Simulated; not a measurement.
The system is HfH2.

```
Hf H
1.0
    -1.73900    1.73900    2.18050
     1.73900   -1.73900    2.18050
     1.73900    1.73900   -2.18050
Hf H
1 2
Direct
  0.00000 0.00000 0.00000
  0.25000 0.75000 0.50000
  0.75000 0.25000 0.50000
```

| Item | Value |
| --- | --- |
| Program | unnamed code |
| Task | single point |
| Functional | PBE |
| Potentials or basis | built-in PAW |
| Cutoff | 420 eV (not typed: the program's choice for these potentials) |
| k mesh | 11 × 11 × 11 |
| Occupations | fermi-dirac, width 0.05 eV |
| Spin | no spin polarisation |

On this cell: pressure -0.5 GPa; largest force under 0.003 eV/Å; band gap on the k mesh none (metal or under the smearing width).

The same run follows on a disturbed copy (atoms moved at random, drawn with an rms of 0.05 Å):

```xyz
3
Lattice="-1.7390 1.7390 2.1805 1.7390 -1.7390 2.1805 1.7390 1.7390 -2.1805" Properties=species:S:1:pos:R:3 pbc="T T T"
Hf    0.0024   -0.0308   -0.0100
H     1.7004    0.0187    1.1221
H    -0.0552    1.7024    1.0894
```

Problem. What does the disturbed cell give?

Solution. The energy (extrapolated to zero smearing) moves by +7.0 meV/atom; pressure -0.2 GPa; largest force 0.491 eV/Å; band gap on the k mesh none (metal or under the smearing width).

Forces on the atoms (eV/Å):
```
Hf  -0.360  0.201  0.267
H    0.116 -0.270 -0.234
H    0.244  0.069 -0.033
```

Stress tensor (GPa, compression positive):
```
-0.67  0.03 -0.66
 0.03  0.65  1.61
-0.66  1.61 -0.57
```

Time and hardware: of two timed runs behind this (PBE single point; inputs of 3 atoms), the shorter took 1.6 s of wall time and the longer 18 s, on 2 threads of Arm Neoverse V1. Launch command: `dft run input.yaml --threads 2 --pin off --max-ram 5120MiB --backend cpu --events-out ev --progress --plain --runs-dir out`. The hosts were shared with other jobs. The program was a development build.
